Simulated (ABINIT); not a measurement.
Wanted: the native input for an ABINIT 10.8.3 (patched build) run.

```
Task                                            : single point
Functional                                      : PBE
Potentials or basis                             : JTH PAW PBE v2.0
Cutoff                                          : 544 eV
k mesh                                          : 5 × 6 × 2
Occupations                                     : fermi-dirac, width 0.05 eV
Spin                                            : no spin polarisation
Fine-grid cutoff                                : 1088.46 eV
Exchange and correlation inside the PAW spheres : full angular mesh (pawxcdev 0, this build's default; the released program takes 1)
```

TiS3:

```xyz
8
Lattice="4.9476 0.0000 0.0000 0.0000 3.3787 0.0000 -1.1595 0.0000 8.6707" Properties=species:S:1:pos:R:3 pbc="T T T"
Ti    2.5422    2.5340    7.3614
Ti    1.2459    0.8447    1.3093
S     0.1735    2.5340    2.8353
S     3.6146    0.8447    5.8354
S     0.0870    2.5340    8.2250
S     3.7011    0.8447    0.4457
S     2.2896    2.5340    2.8058
S     1.4985    0.8447    5.8649
```

These files were run (other wordings do the same):

run.abi

```
# Pseudopotentials
pp_dirpath "./"
pseudos "Ti.GGA_PBE-JTH.xml, S.GGA_PBE-JTH.xml"

# Structure
acell 9.3496089742 6.3848176573 16.5311351657
rprim
     1.0000000000     0.0000000000     0.0000000000
     0.0000000000     1.0000000000     0.0000000000
    -0.1325504840     0.0000000000     0.9911762554
ntypat 2
znucl 22 16
natom 8
typat 1 1 2 2 2 2 2 2
xred
     0.7128000000     0.7500000000     0.8490000000
     0.2872000000     0.2500000000     0.1510000000
     0.1117000000     0.7500000000     0.3270000000
     0.8883000000     0.2500000000     0.6730000000
     0.2399000000     0.7500000000     0.9486000000
     0.7601000000     0.2500000000     0.0514000000
     0.5386000000     0.7500000000     0.3236000000
     0.4614000000     0.2500000000     0.6764000000
chkprim 0
chksymtnons 0
tolsym 1.0e-6

# Plane-wave basis
ecut 20.0
pawecutdg 40.0

# k points
kptopt 1
ngkpt 5 6 2
nshiftk 1
shiftk 0.0 0.0 0.0

# Exchange and correlation
ixc 11

# Bands and occupations
nband 36
occopt 3
tsmear 0.00183747

# SCF cycle
nstep 100
tolvrs 1.0e-9

# Output
iomode 3
prtwf 0
prteig 0
prtebands 0
enunit 1
prtden 1
prtvha 1
prtvclmb 1
prtpot 1
```

Potentials or basis: JTH PAW PBE v2.0.

Launch:

```console
$ abinit run.abi > log 2>&1
```

It gave:

```json
{
 "Pressure": "1.4 GPa",
 "Largest force": "1.064 eV/Å",
 "Band gap on the k mesh": "0.29 eV, indirect (least direct gap 0.31 eV)",
 "Valence electrons inside the program's atomic spheres": "Ti 10.15; S 3.55, 3.60, 3.56"
}
```

Caveat: an odd mesh through Γ misses points on the zone boundary, where band edges often lie; this functional lacks dispersion, which binds the layers, so the pressure and a relaxed spacing across them are unreliable; forces of over 1 eV/Å show positions far from the minimum, so gaps and moduli don't describe the material at rest.

Run time: 2.5 min on 1 thread of Intel(R) Xeon(R) 6975P-C (Granite Rapids) (shared host), peak memory 0.26 GiB.
